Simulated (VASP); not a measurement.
# NiSi₂, electron localisation function: which settings are enough?

NiSi₂, Fm-3m (no. 225), 3 atoms in the cell. PBE, electron localisation function; PAW potentials Ni, Si (PBE set). VASP 6.6.1.

Wanted: ELF at bond middles within 0.01.

POSCAR:
```
Si2Ni
1.0
    0.0000000000      2.7030000000      2.7030000000
    2.7030000000      0.0000000000      2.7030000000
    2.7030000000      2.7030000000      0.0000000000
Ni Si
1 2
Direct
    0.0000000000      0.0000000000      0.0000000000
    0.7500000000      0.7500000000      0.7500000000
    0.2500000000      0.2500000000      0.2500000000
```

The series start from Cutoff ENCUT (eV): 500; k mesh: 7 × 7 × 7; PREC: Accurate; SCF threshold EDIFF (eV): 1e-6. Each series keeps the choices made before it, and each single choice may use up half of a tolerance.

## Cutoff ENCUT (eV)

| Cutoff ENCUT (eV) | ELF at bond middles, largest deviation | SCF iterations | Time (s) |
|---|---|---|---|
| 300 | 0.008 | 15 | 4.3 |
| 400 | 0.002 | 15 | 5.9 |
| 500 | 0.001 | 15 | 6.2 |
| 700 (reference) | 0.000 | 15 | 8.4 |

## k mesh

| k mesh | ELF at bond middles, largest deviation | SCF iterations | Time (s) |
|---|---|---|---|
| 3 × 3 × 3 | 0.032 | 17 | 3.5 |
| 5 × 5 × 5 | 0.002 | 15 | 4.1 |
| 7 × 7 × 7 | 0.001 | 15 | 5.9 |
| 9 × 9 × 9 | 0.004 | 15 | 8.8 |
| 12 × 12 × 12 (reference) | 0.000 | 14 | 15 |

## PREC

| PREC | ELF at bond middles, largest deviation | SCF iterations | Time (s) |
|---|---|---|---|
| Normal | 0.003 | 15 | 4.0 |
| Accurate (reference) | 0.000 | 15 | 4.1 |

## SCF threshold EDIFF (eV)

| SCF threshold EDIFF (eV) | ELF at bond middles, largest deviation | SCF iterations | Time (s) |
|---|---|---|---|
| 0.001 | 0.001 | 10 | 2.5 |
| 0.0001 | 0.000 | 11 | 2.7 |
| 1e-6 (reference) | 0.000 | 15 | 4.0 |

## Question

The rows run from the loosest to the tightest. For each series: choose the loosest value from which every tighter one stays within half of the tolerance.

## Answer

- Cutoff ENCUT (eV): 400
- k mesh: 5 × 5 × 5
- PREC: Normal
- SCF threshold EDIFF (eV): 0.001

- PREC: the looser choice saves no time here (4.0 s against 4.1 s for Accurate).

## All choices together

| Input | ELF at bond middles, largest deviation | Time (s) |
|---|---|---|
| program defaults, k points 0.5 per Å apart (naive) | 0.011 | 1.3 |
| chosen settings | 0.004 | 2.5 |
| reference settings throughout | 0.000 | 22 |

The tolerance is met.

The naive input against the chosen one: PREC left to the program instead of Normal; ENCUT left to the program instead of 400; EDIFF left to the program instead of 0.001; ISMEAR left to the program instead of 0; SIGMA left to the program instead of 0.05; LASPH left to the program instead of yes; LMAXMIX left to the program instead of 4.

Values of the reference run: ELF at bond middles: 0.5579, 0.6336.

## The input

INCAR:
```
  PREC = Normal
  ENCUT = 400
  EDIFF = 0.001
  ISMEAR = 0
  SIGMA = 0.05
  LASPH = True
  LREAL = False
  ALGO = Normal
  NELM = 120
  LWAVE = False
  LCHARG = False
  NBANDS = 20
  GGA = PE
  ISPIN = 2
  MAGMOM = 1 0 0
  LMAXMIX = 4
  LELF = True
  NPAR = 1
```

KPOINTS:
```
Automatic mesh
0
Gamma
  5 5 5
  0 0 0
```

Commands:
```
cat potpaw_PBE.64/Ni/POTCAR potpaw_PBE.64/Si/POTCAR > POTCAR
mpirun -np 4 vasp_std > vasp.out
```

Limits: with spin, the values are those of spin up; midway between neighbours spin down has 0.554, 0.634, 0.634.

The chosen input took VASP 6.6.1 2.5 s on 4 cores (Intel Xeon 6975P-C (Granite Rapids)), a shared host.

## An input that fails: ELF asked with k-point parallelism

VASP's message: ELF: KPAR>1 not implemented, sorry.

Changes against the starting input:
```
+ KPAR = 2
```
